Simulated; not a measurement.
# What is wrong with this input? (SiO2)

Someone meant to compute SiO2 with PBE, plane waves and PAW and wrote this input.

```yaml
crystal:
  lattice:
    - [4.2573816869, -2.4585013378, 0.0]
    - [4.2573816869, 2.4585013378, 0.0]
    - [0.0, 0.0, 5.407]
  atoms:
    - { symbol: Si, position: [0.4701, 0.0, 0.1667] }
    - { symbol: Si, position: [0.52995, 0.47005, 0.5] }
    - { symbol: Si, position: [0.0, 0.5299, 0.8333] }
    - { symbol: O, position: [0.2671, 0.5861, 0.7147], spin: 2.0 }
    - { symbol: O, position: [0.8536, 0.4137, 0.6193] }
    - { symbol: O, position: [0.5863, 0.1464, 0.3807] }
    - { symbol: O, position: [0.146, 0.2679, 0.0493] }
    - { symbol: O, position: [0.4139, 0.7329, 0.2853] }
    - { symbol: O, position: [0.7321, 0.854, 0.9507] }
basis:
  ecutwfc: 420
kpoints:
  mp_grid: { grid: [6, 6, 4] }
hamiltonian:
  xc: pbe
scf:
  occupations: { method: gaussian, width: 0.02 }
output:
  forces: true
  stress: true
  eigenvalues: true
  populations: true
magnetization:
  spin_polarized: false
```

Command:

```bash
dft run input.yaml --threads 2 --pin off --max-ram 5120MiB --backend cpu --events-out ev --progress --plain --runs-dir out
```

The program printed:

```text
Error: inconsistent input (magnetization.spin_polarized): false but per-atom `spin:`, `per_species`, `initial_magnetization`, `magnetic_field`, or `spin_locking` is set
```

Task: What is the cause?
A. A cutoff meant in rydberg typed as eV
B. An SCF threshold too tight for the iterations allowed
C. Starting moments without spin polarisation
D. A relaxation cut at too few steps
E. Spin-orbit coupling without non-collinear spin

Result: C. Moments need two spin channels. The cure is the moments removed, as this run is meant to be without spin (a magnetic crystal would need spin polarisation switched on instead).

The change to the input:

```diff
 crystal:
   atoms:
-    - { symbol: O, position: [0.2671, 0.5861, 0.7147], spin: 2.0 }
+    - { symbol: O, position: [0.2671, 0.5861, 0.7147] }
-magnetization:
-  spin_polarized: false
```

The mended run converges, with a pressure of 6.99 GPa, a largest force of 0.414 eV/Å.

The mended run took 20 s on 2 threads of Intel(R) Xeon(R) Processor @ 2.50GHz (Skylake/Cascade Lake), on a shared host, peak memory 0.45 GiB.